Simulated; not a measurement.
SrAlSi, space group P-6m2, an SCF with some post-processing

Program: an electronic-structure code through its Python package.

Run as a notebook:

```python
from collections import Counter
from pathlib import Path
import warnings

import dft as az
import numpy as np
from pymatgen.core import Structure
from pymatgen.symmetry.analyzer import SpacegroupAnalyzer
```

```python
warnings.simplefilter('ignore', az.DeckWarning)
```

```python
xtal = (
    az.Lattice.from_parameters(4.24978, 4.24978, 4.779496, alpha=90, beta=90, gamma=120)
    .space_group(187)
    .atom('Sr', (0.0, 0.0, 0.0))
    .atom('Al', (2 / 3, 1 / 3, 0.5))
    .atom('Si', (1 / 3, 2 / 3, 0.5))
)
```

```python
len(xtal.resolved().sites)
```

    3

```python
model = xtal.calculation()
model = model.functional('lda').basis(420)
model = model.kpoints(6, 6, 5)
model = model.occupations(az.OccupationsMethod.GAUSSIAN)
model = model.compute(density=True, potential=True, electron_localization_function=True, output_files={'volumetric_format': 'npy'}, populations=True)
res = model.run(threads=1)
rep = res.report
```

```python
rep['kpoints_frac'][:4]
```

    [[0.0, 0.0, 0.0], [0.0, 0.0, 0.2], [0.0, 0.0, 0.4], [0.0, 0.16666666666666666, 0.0]]

```python
rep['n_kpoints'], rep['n_symmetry_ops'], rep['n_pw']
```

    (21, 12, 1473)

```python
print('%-22s %14.5f eV' % ('F = E - TS', rep['free_energy_ev']))
print('%-22s %14.5f eV' % ('E', rep['internal_energy_ev']))
print('%-22s %14.5f eV' % ('Harris-Foulkes', rep['harris_foulkes_ev']))
print('%-22s %14.5f eV' % ('Fermi level', rep['fermi_energy_ev']))
```

    F = E - TS                -4567.14782 eV
    E                         -4567.13286 eV
    Harris-Foulkes            -4567.14782 eV
    Fermi level                   6.94193 eV

```python
final = Structure(res.lattice.cell_ang, [s.symbol for s in res.lattice.sites], [s.position_frac for s in res.lattice.sites])
# shortest distances, periodic images included
shortest = {}
for site, neighbours in zip(final, final.get_all_neighbors(5.0)):
    for other in neighbours:
        pair = '-'.join(sorted((site.specie.symbol, other.specie.symbol)))
        shortest[pair] = min(shortest.get(pair, 9e9), other.nn_distance)
for pair, distance in sorted(shortest.items(), key=lambda item: item[1]):
    print(f'shortest {pair:6s} {distance:.4f} A')

folder = Path(res.write_results('fields'))
print('densities in e/A^3, potentials in eV, ELF without unit')
for name in sorted(p.name for p in folder.glob('*.npy')):
    field = np.load(folder / name)
    print(f'{name:16s} {str(field.shape):16s} min {field.min():10.4f}  mean {field.mean():10.4f}  max {field.max():10.4f}')
```

    shortest Al-Si  2.4536 A
    shortest Al-Sr  3.4251 A
    shortest Si-Sr  3.4251 A
    shortest Sr-Sr  4.2498 A
    shortest Al-Al  4.2498 A
    shortest Si-Si  4.2498 A
    densities in e/A^3, potentials in eV, ELF without unit
    elf.npy          (30, 30, 32)     min     0.0072  mean     0.4173  max     0.8921
    rho.npy          (30, 30, 32)     min     0.0388  mean     0.2274  max     2.7537
    v_es.npy         (30, 30, 32)     min  -179.2461  mean     1.7468  max    10.1689
    v_tot.npy        (30, 30, 32)     min  -212.9747  mean    -7.6463  max     4.1025

```python
files = Path(res.write_results('tables'))
print((files / 'populations.tsv').read_text())
```

    # site	symbol	l	j	q
    # orbitals = lowdin
    # n_electrons = 17.000000
    # spilling = 0.020277
    0	Sr	0_4S	-	1.956301
    0	Sr	0_5S	-	0.390288
    0	Sr	1_4P	-	5.978827
    1	Al	0_3S	-	0.994799
    1	Al	1_3P	-	2.565658
    2	Si	0_3S	-	1.271163
    2	Si	1_3P	-	3.498254

```python
analyser = SpacegroupAnalyzer(final, symprec=0.01)
standard = analyser.get_conventional_standard_structure()
print(analyser.get_crystal_system(), analyser.get_space_group_symbol(), len(standard), 'atoms in the conventional cell')
print('a b c (A):', [round(x, 4) for x in standard.lattice.abc], ' angles:', [round(x, 2) for x in standard.lattice.angles])
print(f'mass density {float(final.density):.3f} g/cm^3')
```

    hexagonal P-6m2 3 atoms in the conventional cell
    a b c (A): [4.2498, 4.2498, 4.7795]  angles: [90.0, 90.0, 120.0]
    mass density 3.169 g/cm^3

Notes:
- Absolute energies stand on the zero of these potentials, so only differences at equal settings mean something. A total without «per atom» is that of the cell as typed.
- The mesh is modest for a metal, so energies can be off by several to tens of meV an atom and pressures by half a GPa or more; differences at equal mesh fare better.
- The zero of the levels is a convention of the potentials, so an absolute Fermi energy is no work function.
- Grid values close to the nuclei reflect the PAW or pseudopotential construction, not the all-electron fields.
- The structure comes from a database of computed cells and needn't be a stable or known phase.
- The whole script took 2 s on 1 thread of Intel(R) Xeon(R) 6975P-C (Granite Rapids) (shared host), peak memory 0.45 GiB.
